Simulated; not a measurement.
**LiH: the effect of functional**

The system is LiH.

```
Li H
1.0
     0.00000    2.07670    2.07670
     2.07670    0.00000    2.07670
     2.07670    2.07670    0.00000
Li H
1 1
Cartesian
  0.0000 0.0000 0.0000
  2.0767 2.0767 2.0767
```

The cell isn't the ideal one: volume scaled by 1.06.

Alike in all runs:

```yaml
Program: an electronic-structure code
Task: single point
Potentials_or_basis: all-electron LAPW, scalar-relativistic
Basis_error_allowed: 0.001 eV/atom
k_mesh: 11 × 11 × 11
Occupations: fermi-dirac, width 0.05 eV
Spin: no spin polarisation
```

Task: One run gave: gap on the mesh 2.88 eV; pressure -5.4 GPa. Which functional did it use?
A. LDA
B. r2SCAN
C. PBEsol

Result: A.

| functional | cutoff | gap on the mesh (eV) | pressure (GPa) |
| --- | --- | --- | --- |
| LDA | 168 eV (chosen from the basis error) | 2.88 | -5.4 |
| PBEsol | 168 eV (chosen from the basis error) | 3.01 | -3.9 |
| r2SCAN | 169 eV (chosen from the basis error) | 3.87 | -3.3 |

Caveats: an odd mesh through Γ misses points on the zone boundary, where band edges often lie.

Wall time of the runs with 2 atoms in the input: LDA single point, 1.6 s; PBEsol single point, 1.6 s; r2SCAN single point, 2.2 s. They ran on one thread of Arm Neoverse V1. Each time covers all that its run computed. The hosts were shared, so the times are rough. The program was a development build.
